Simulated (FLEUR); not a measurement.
Crystal: FeSi2 (Linzhiite).

```
Fe Si
1.0
     2.68400    0.00000    0.00000
     0.00000    2.68400    0.00000
     0.00000    0.00000    5.12800
Fe Si
1 2
Cartesian
  0.0000 0.0000 0.0000
  1.3420 1.3420 3.7434
  1.3420 1.3420 1.3846
```

Base run:

| Quantity | Value |
| --- | --- |
| Program | FLEUR MaX-R8.1 (later development tree) |
| Functional | PBEsol |
| Potentials or basis | all-electron |
| Basis | FLAPW |
| Kmax | 5.13 1/bohr |
| k mesh | 8 × 8 × 4 |
| Occupations | fermi-dirac, width 0.05 eV |
| Spin | collinear spin, ferromagnetic start |
| Starting moments | [3.0, 0.0, 0.0] μB |
| Hubbard terms | Fe d U = 6 eV |

Its results: band gap on the k mesh none (metal or under the smearing width); net moment 1.87 μB per cell; site moments Fe +2.12; Si -0.06 μB.

Q: The run is repeated on the same cell with these changes: hubbard terms from Fe d U = 6 eV to Fe d U = 4 eV. What comes out?

A: Band gap on the k mesh none (metal or under the smearing width); net moment 1.52 μB per cell; site moments Fe +1.70; Si -0.05 μB.

Caveats: the U is typed as a test and isn't derived for this compound.

Of two timed runs behind this (PBEsol+U single point; inputs of 3 atoms), the shorter took 5.4 min of wall time and the longer 6 min, on one thread of Arm Neoverse V2. Launch command: `inpgen -f crystal.txt -profile fastHighL; fleur_MPI`. The hosts were shared with other jobs.
